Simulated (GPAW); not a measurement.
Runs of GPAW 26.7.0 on CdTe. Symmetry: F-43m, No. 216, cubic system. The conventional cell has a = 6.410 Å, b = 6.410 Å, c = 6.410 Å, α = 90.00°, β = 90.00°, γ = 90.00°. Around Te (site symmetry -43m) lie 4 Cd at 2.78 Å. Cd (site symmetry -43m) is surrounded by 4 Te at 2.78 Å. 

```tsv
task	level	potentials or basis	spin	cell	k mesh	cutoff (eV)	smearing	maxiter	optimizer	fmax	max steps	convergence	mesh quality	gap on the mesh (eV)	pressure (GPa)	relaxed volume (Å³/atom)
relaxation of cell and atoms	RPBE	the program's PAW data sets (release 1.2.1) made for this functional, pw	off	relaxed	7 × 7 × 7	600	fermi-dirac 0.05 eV	150	FIRE	0.02 eV/Å	40	density=1e-05 forces=0.0001	not flagged	0.62	-0.1	37.67
band structure	PBEsol	PAW data sets generated in the run's folder for this functional, pw	SOC, no magnetisation	as given	5 × 5 × 5	600	fermi-dirac 0.05 eV	150	-	-	-	-	not flagged	0.43	1.3	-
relaxation of cell and atoms	PBE	GPAW PAW data sets (gpaw-data 1.2.1), pw	off	relaxed	7 × 7 × 7	600	fermi-dirac 0.05 eV	150	FIRE	0.02 eV/Å	40	density=1e-05 forces=0.0001	not flagged	0.61	-0.1	(a)
relaxation of cell and atoms	revPBE	the program's PAW data sets (release 1.2.1) made for this functional, pw	off	relaxed to 10 GPa	7 × 7 × 7	600	fermi-dirac 0.05 eV	150	BFGS	0.05 eV/Å	100	density=1e-05 forces=0.0001	not flagged	1.21	10.0	-
band structure	PBEsol	PAW data sets generated in the run's folder for this functional, pw	off	as given	7 × 7 × 7	600	fermi-dirac 0.05 eV	150	-	-	-	-	not flagged	0.76	1.3	-
single point	PBE	GPAW PAW data sets (gpaw-data 1.2.1), pw	off	as given	6 × 6 × 6	450	fermi-dirac 0.05 eV	80	-	-	-	-	not flagged	(b)	3.2	-
band structure	LDA	the program's PAW data sets (release 1.2.1) made for this functional, pw	off	as given	7 × 7 × 7	600	fermi-dirac 0.05 eV	150	-	-	-	-	not flagged	0.61	-0.5	-
```

Question: Fill in the values left out.

Answer: (a) 35.98; (b) 0.87.

Caveats: spin-orbit coupling is left out, which moves the levels of the heavy elements (some runs); the real-space grid changes only in steps as the cell moves (some runs); the volume moved by +14 % from the deposited cell, more than functionals usually miss (some runs); spin-orbit coupling was added after a scalar SCF, so levels and gaps hold it while energy, forces, pressure and moments don't (some runs); this program's spin-orbit splittings come out too wide for heavy elements (some runs); the cutoff is short for stress and forces, so pressures can be off by a GPa or more (some runs).

A k mesh can miss the band edges, and rows without SOC leave out spin-orbit coupling on Cd, Te.

Wall-clock times with 2 atoms in the input: PBE single point, 11 s; revPBE cell relaxation, 57 s; LDA band structure, 61 s; PBEsol band structure (2 runs), 60 to 97 s each; RPBE cell relaxation, 2.6 min; PBE cell relaxation, 2.8 min. They ran on one thread of Arm Neoverse V1. The times give a sense of scale, and aren't a controlled comparison. The hosts were shared with other jobs.
